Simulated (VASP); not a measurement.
GaP: relaxation of cell and atoms with PBE+rVV10

The system is GaP.

```xyz
4
Lattice="3.8417 0.0000 0.0000 -1.9209 3.3270 0.0000 0.0000 0.0000 6.3329" Properties=species:S:1:pos:R:3 pbc="T T T"
Ga    0.0000    2.2180    0.0003
Ga    1.9209    1.1090    3.1668
P     0.0000    2.2180    2.3682
P     1.9209    1.1090    5.5346
```

Measurements of this composition are mostly on another form, of space group No. 216.

```
Program                : VASP 6.6.1
Task                   : relaxation of cell and atoms
Functional             : PBE
Dispersion             : rVV10
Potentials or basis    : VASP PAW PBE potentials, release 64 (Ga_d, P)
Cutoff                 : 600 eV
k mesh                 : 8 × 8 × 4
Occupations            : fermi-dirac, width 0.05 eV
Spin                   : no spin polarisation
Further INCAR settings : ALGO = Normal; EDIFF = 1e-06; IBRION = 2; EDIFFG = -0.005; NSW = 40; ISIF = 3
```

```yaml
Relaxed_volume: 20.61 Å³/atom
Relaxed_cell: a = 3.865 Å, b = 3.865 Å, c = 6.372 Å, α = 90.00°, β = 90.00°, γ = 120.00°
Space_group_after_relaxing_to_0.05_Å: P6_3mc (No. 186)
Energy_gained_by_relaxing: 1.7 meV/atom
Ionic_steps: 3
Pressure_after_relaxing: 0.0 GPa
Largest_force_after_relaxing: 0.003 eV/Å
Band_gap_on_the_k_mesh: 1.29 eV, direct
```

Forces on the atoms (eV/Å):
```
Ga   0.000  0.000 -0.003
Ga   0.000  0.000 -0.003
P    0.000  0.000  0.003
P    0.000  0.000  0.003
```

Step by step:
```
step  energy change (eV)  largest force (eV/Å)  pressure (GPa)  volume (Å³)
   1              0.0000                0.0057            1.41        80.94
   2             -0.0054                0.0075           -0.57        83.04
   3             -0.0066                0.0031           -0.03        82.43
```

Final structure:
```
Ga P
1.0
     3.86494    0.00000    0.00000
    -1.93247    3.34714    0.00000
     0.00000    0.00000    6.37177
Ga P
2 2
Direct
  0.33333 0.66667 0.00009
  0.66667 0.33333 0.50009
  0.33333 0.66667 0.37391
  0.66667 0.33333 0.87391
```

Levels at points of the mesh, in eV from the valence-band top:
| k point | band 15 | band 16 | band 17 | band 18 | band 19 | band 20 | band 21 | band 22 |
| --- | --- | --- | --- | --- | --- | --- | --- | --- |
| (0.00, 0.00, 0.00) | -1.22 | -0.18 | 0.00 | 0.00 | 1.29 | 1.67 | 3.64 | 3.64 |
| (0.50, 0.00, 0.00) | -4.13 | -2.69 | -2.43 | -1.18 | 1.49 | 2.79 | 3.74 | 4.61 |
| (0.00, 0.00, 0.50) | -0.69 | -0.69 | -0.69 | -0.69 | 2.06 | 2.06 | 4.40 | 4.40 |
| (0.50, 0.00, 0.50) | -2.14 | -2.14 | -2.06 | -2.06 | 1.63 | 1.63 | 3.01 | 3.01 |

Wall time 5.1 min on 1 thread of Intel(R) Xeon(R) Platinum 8488C (Sapphire Rapids), with other jobs on the host, peak memory 0.46 GiB.

A k mesh can miss the band edges.
